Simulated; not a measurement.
Runs of the program on La3In. Symmetry: Pm-3m, No. 221, cubic system. Conventional cell: a = 5.110 Å, b = 5.110 Å, c = 5.110 Å, α = 90.00°, β = 90.00°, γ = 90.00°. La (site symmetry 4/mmm) has 8 La at 3.61 Å and 4 In at 3.61 Å as nearest neighbours. Around In (site symmetry m-3m) lie 12 La at 3.61 Å.

| task | level | cutoff (eV) | basis error allowed | pressure (GPa) |
| --- | --- | --- | --- | --- |
| band structure | LDA | 121 | 0.002 eV/atom | (a) |
| band structure | r2SCAN | 121 | 0.002 eV/atom | -0.7 |
| band structure | PBEsol | 121 | 0.002 eV/atom | -3.1 |
| single point | PBEsol | 132 | 0.001 eV/atom | -3.1 |

Alike in all rows: potentials or basis all-electron LAPW, scalar-relativistic; no spin polarisation; cell as given; k mesh 5 × 5 × 5; smearing fermi-dirac 0.05 eV.

Task: Estimate the missing entries.

Result: (a) -4.6.

Not every run made on this cell is shown here.

Timing: 4 timed runs behind this (inputs of 4 atoms) needed 3.8 to 5.4 s of wall time each, on 4 threads of Arm Neoverse V2 or Intel Xeon 6975P-C (Granite Rapids). The hosts were shared, so the times are rough. The program was a development build.
